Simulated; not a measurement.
# A point defect in GaN

Computed with an electronic-structure code, DFT r2SCAN, scalar-relativistic, plane waves, PAW. Settings: 500 eV cutoff, 2×2×2 k-mesh, shifted by half a step, Gaussian smearing of 0.01 eV, collinear spin in charge 0 alone.

Host crystal, relaxed:

```yaml
crystal:
  lattice:
    - [3.18310, 0.00000, 0.00000]
    - [-1.59155, 2.75664, 0.00000]
    - [0.00000, 0.00000, 5.18358]
  atoms:
    - { symbol: Ga, position: [0.66667, 0.33333, 0.49911] }
    - { symbol: Ga, position: [0.33333, 0.66667, 0.99911] }
    - { symbol: N, position: [0.66667, 0.33333, 0.87589] }
    - { symbol: N, position: [0.33333, 0.66667, 0.37589] }
```

Supercell of 36 atoms, rows in host cell vectors: 1 2 1; -2 -1 1; 1 -1 1. Atoms relax at the host's cell from a start displaced at random by 0.06 Å near the defect, so other minima may exist. The cell is small, so energies carry finite-size errors of tenths of an eV. The host's Kohn–Sham gap is 2.35 eV. Atoms are taken from and returned to the elements' standard states. Charged cells are corrected for image charges with the computed static dielectric tensor (mean 9.9) and aligned with the host's potential at far atoms (alignment terms reach 0.11 eV). No band-filling term is added, and the Fermi level counts from the host's valence band top.

With moments and this functional the run may sit in a state above the lowest one.

The defect is a foreign atom on a Ga site at (0.667, 0.333, 0.499) of the host cell.

```json
{"charge": "0", "E_f at the valence band top (eV)": "1.25", "over the neutral state (eV)": "0.00", "moment (μB)": "1.00", "largest move (Å)": "0.09", "atoms near the site": "1 N at 2.03 Å, 3 N at 2.04 Å"}
{"charge": "-1", "E_f at the valence band top (eV)": "1.38", "over the neutral state (eV)": "0.13", "moment (μB)": "0.00", "largest move (Å)": "0.08", "atoms near the site": "3 N at 2.02 Å, 1 N at 2.04 Å"}
```

Among the charges computed the stable one is 0 at the valence band top, changing to -1 at 0.13 eV. In charge 0 the cell has partly filled bands: a level of the defect may be part filled, the carrier may sit in the host's bands, or levels may cross between the k points, so transitions that involve it are doubtful.

Task: Which element is it? Judge by the nearest distance in charge 0 and covalent radii.
A. Hf
B. C
C. F
D. Mg
E. B

Result: D. The nearest neighbour is N at 2.03 Å, and the summed covalent radii with N are 1.55 Å for B, 1.47 Å for C, 1.28 Å for F, 2.46 Å for Hf, 2.12 Å for Mg, so Mg fits best. Bonds can miss such sums by a tenth of an ångström or more.

Cost: 3 runs of about 26 core-minutes in all, on Intel Xeon Platinum 8488C (Sapphire Rapids) (shared hosts).